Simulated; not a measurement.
**Sr$_{2}$RuO$_{4}$ from LDA upwards**

The starting cell is an entry of the Crystallography Open Database (1990):

```
Sr Ru O
1.0
    -1.93550    1.93550    6.35100
     1.93550   -1.93550    6.35100
     1.93550    1.93550   -6.35100
Sr Ru O
2 1 4
Direct
  0.35380 0.35380 0.00000
  0.64620 0.64620 0.00000
  0.00000 0.00000 0.00000
  0.50000 0.00000 0.50000
  0.00000 0.50000 0.50000
  0.16300 0.16300 0.00000
  0.83700 0.83700 0.00000
```

Atoms and cell were relaxed at zero pressure with plane-wave PAW DFT (one set of PAW datasets, made under PBE, for all functionals; 420 eV; 7×7×7 Γ-centred mesh, fermi-dirac occupations of width 0.100 eV; no spin polarisation, no spin-orbit coupling, no dispersion correction), keeping the symmetry (I4/mmm, No. 139).

Problem. What cells and energies do LDA, PBEsol, PBE give?

Solution. The relaxed conventional cells:

```tsv
functional	a (Å)	c (Å)	volume (Å³/atom)	formation energy (eV/atom)
LDA	3.796	12.543	12.91	-2.474
PBEsol	3.832	12.687	13.31	-2.192
PBE	3.881	12.885	13.86	-2.087
the entry	3.871	12.702	13.60	–
```

LDA gives the smallest volume and PBE the largest, 7.4 % more, the usual order, since LDA overbinds and PBE's gradient terms loosen the lattice. Against the entry's volume: LDA -5.1 %, PBEsol -2.1 %, PBE +2.0 %; PBE and PBEsol come about as near. The formation energies span 0.39 eV an atom, lowest under LDA.

Caveats: each relaxation keeps the start's symmetry, so a distorted cell may lie lower; computed cells are at 0 K with fixed nuclei, while the entry holds thermal expansion, often some tenths of a per cent in volume and more in soft crystals; formation energies are at zero smearing against the elements' usual phases under the same functional, gases as free molecules, uncorrected; no spin was allowed, so a state with moments may lie lower.

Cost: 4 timed runs behind this (inputs of 7 atoms) needed 40 to 49 s of wall time each, on 2 threads of Arm Neoverse V1. Launch command: `dft run input.yaml --threads 2 --pin off --max-ram 5632MiB --backend cpu --events-out ev --progress --plain --runs-dir out`. The hosts were shared with other jobs. The program was a development build.
